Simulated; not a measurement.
## Response of Fe to small distortions

```yaml
crystal:
  lattice:
    - [2.41537, 0.00000, 0.00000]
    - [1.20126, 2.35867, 0.00000]
    - [0.00726, -0.00016, 4.27309]
  atoms:
    - { symbol: Fe, position: [0.86300, 0.77052, 0.75000] }
    - { symbol: Fe, position: [0.13700, 0.22948, 0.25000] }
```

Atom numbers follow the list: Fe1, Fe2.

The cell is the one relaxed in the Materials Project (mp-1271198), not relaxed further here; entries there can be hypothetical.

The magnetic state is the one reached from the start moments; no search over orders was made, so it needn't be the ground state.

The calculation used DFT, PBEsol, PAW with the program's default frozen-core files, scalar-relativistic.

Sampling and basis: a Γ-centred 19×17×10 k mesh, Fermi–Dirac smearing of 0.05 eV, cutoff 420 eV, spin-polarised from start moments Fe1 3, Fe2 3 μB; the PAW files were made with PBE, and the program remakes their frozen cores for this functional.

The unchanged cell is at -11.07 GPa.

In a metal, stresses and small energies carry noise from the k mesh.

x, y and z are the Cartesian axes of the cell as listed; fractional coordinates follow a strain, and an engineering shear is twice the off-diagonal strain component.

With this change (equal xy, yz and zx engineering shear strains of -2 %), what becomes of the energy and stress and forces and moment?

Energy change -0.4 meV/atom; stress change (xx, yy, zz, yz, xz, xy) 0.01, -0.20, 0.00, 0.65, -0.68, 0.01 GPa, compression positive; change of the force on Fe1 (-0.072, 0.003, -0.024) eV/Å; moment 5.08 → 5.06 μB.

With this change (equal xy, yz and zx engineering shear strains of +1 %), what becomes of the energy and stress and forces and moment?

Energy change 0.0 meV/atom; stress change (xx, yy, zz, yz, xz, xy) 0.00, -0.04, 0.01, -0.32, 0.33, -0.01 GPa, compression positive; change of the force on Fe1 (0.037, 0.001, 0.010) eV/Å; moment 5.08 → 5.07 μB.

With this change (equal xy, yz and zx engineering shear strains of +3 %), what becomes of the energy and stress and forces and moment?

Energy change -0.3 meV/atom; stress change (xx, yy, zz, yz, xz, xy) 0.02, -0.34, 0.19, -1.04, 0.91, -0.11 GPa, compression positive; change of the force on Fe1 (0.112, 0.005, 0.018) eV/Å; moment 5.08 → 5.05 μB.

With this change (equal xy, yz and zx engineering shear strains of -3 %), what becomes of the energy and stress and forces and moment?

Energy change -0.7 meV/atom; stress change (xx, yy, zz, yz, xz, xy) 0.00, -0.44, -0.01, 1.01, -0.99, 0.03 GPa, compression positive; change of the force on Fe1 (-0.106, 0.006, -0.035) eV/Å; moment 5.08 → 5.04 μB.

With this change (equal xy, yz and zx engineering shear strains of -1 %), what becomes of the energy and stress and forces and moment?

Energy change -0.1 meV/atom; stress change (xx, yy, zz, yz, xz, xy) 0.01, -0.05, 0.01, 0.32, -0.34, 0.00 GPa, compression positive; change of the force on Fe1 (-0.036, 0.001, -0.012) eV/Å; moment 5.08 → 5.07 μB.

With equal xy, yz and zx engineering shear strains of +2 %: energy change -0.1 meV/atom; stress change (xx, yy, zz, yz, xz, xy) 0.00, -0.16, 0.07, -0.67, 0.64, -0.05 GPa, compression positive; change of the force on Fe1 (0.075, 0.002, 0.016) eV/Å; moment 5.08 → 5.06 μB.

Timing: 7 timed runs behind this (inputs of 2 atoms) needed 85 s to 3.5 min of wall time each (median 94 s), on one thread of Arm Neoverse V1 or Intel Xeon Platinum 8488C (Sapphire Rapids). Launch command: `dft run input.yaml --threads 1 --pin off --max-ram 3072MiB --backend cpu --events-out ev --progress --plain --runs-dir out`. The hosts were shared, and the program was a development build.
